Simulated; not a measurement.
A crystal relaxed with r2SCAN has space group Pm-3m (No. 221) and a = 4.277 Å.

```tsv
atom	site	x	y	z
Cs	1a	0.0000	0.0000	0.0000
Xx	1b	0.5000	0.5000	0.5000
```

The r2SCAN gap is indirect, 1.32 eV (R to X), below the direct gap of 1.88 eV at R. HSE06 gives an indirect gap of 1.18 eV, from R to X; the least direct gap is 1.83 eV at R. The PBE gap is indirect, 0.99 eV (R to X), below the direct gap of 1.61 eV at R. Meshes: r2SCAN 6×6×6, HSE06 4×4×4, PBE 6×6×6. r2SCAN's ε∞ is 5.1 in all directions.

Question: Which element is Xx?
A. Ag
B. Li
C. Au
D. Cu

Answer: C. Xx is Au: a 2-atom cell of CsAu (Pm-3m) from a materials database. Cs is surrounded by 8 Au at 3.70 Å; Au is surrounded by 8 Cs at 3.70 Å.

(Simulation; spin polarisation is off.)

Spin-orbit coupling is left out, which matters wherever the heavy atoms make up the band edges.

The meshes of the hybrids are coarse, so their gaps aren't converged to the digits shown.

Run times: 8 timed runs behind this (inputs of 2 atoms) took 2 to 92 s of wall time each (median 11 s), on 2 threads of Arm Neoverse N1. Among them: PBE band structure, 3.1 s; HSE06 single point, 67 s. Each time covers all that its run computed. The hosts were shared, and the program was a development build.
